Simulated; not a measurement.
BW2 under changes of volume

One of the cells (12.256 Å³/atom); the others are scaled copies at fixed shape and fractional positions:

```xyz
6
Lattice="-2.7840 2.7840 2.3720 2.7840 -2.7840 2.3720 2.7840 2.7840 -2.3720" Properties=species:S:1:pos:R:3 pbc="T T T"
W     0.9421    1.8419    2.3720
W     1.8419   -0.9421    2.3720
W     1.8419    0.9421    0.0000
W     0.9421    3.7261    0.0000
B     0.0000    0.0000    3.5580
B     0.0000    0.0000    1.1860
```

```yaml
Program: an electronic-structure code
Functional: PBEsol
Potentials_or_basis: all-electron LAPW, scalar-relativistic
Cutoff: 308 eV (chosen from the basis error)
Basis_error_allowed: 0.001 eV/atom
k_mesh: 7 × 7 × 7
Occupations: fermi-dirac, width 0.05 eV
Spin: no spin polarisation
```

| volume (Å³/atom) | energy over the lowest point (meV/atom) | pressure (GPa) | largest force (eV/Å) |
| --- | --- | --- | --- |
| 11.521 | ? | ? | ? |
| 11.766 | 11.49 | 11.4 | 0.042 |
| 12.011 | 0.09 | 3.6 | 0.076 |
| 12.256 | 0.00 | -3.4 | 0.106 |
| 12.501 | 10.13 | -9.7 | 0.132 |
| 12.747 | 29.48 | -15.4 | 0.155 |
| 12.992 | 57.14 | -20.6 | 0.177 |

Problem. What does the run at 11.521 Å³/atom give?

Solution. Energy over the lowest point 35.38 meV/atom; pressure 20.0 GPa; largest force 0.001 eV/Å.

Worked out: A Birch-Murnaghan fit of order 3 (a polynomial in V^(-2/3)) to the other rows has its minimum at 12.13 Å³/atom with B0 = V·E''(V) = 347 GPa and B' = 4.1 at fixed shape and positions, which overstates the stiffness. It gives 35.41 meV/atom at 11.521 Å³/atom, against the run's 35.38, and -dE/dV = 20.0 GPa, against 20.0.

Energies are extrapolated to zero smearing.

Run times: 7 timed runs behind this (PBEsol single point; inputs of 6 atoms) needed 36 to 37 s of wall time each (median 37 s), on 4 threads of Arm Neoverse V1. Launch command: `dft run input.yaml --threads 4 --pin off --max-ram 12288MiB --backend cpu --events-out ev --progress --plain --runs-dir out`. The hosts were shared, so the times are rough. The program was a development build.
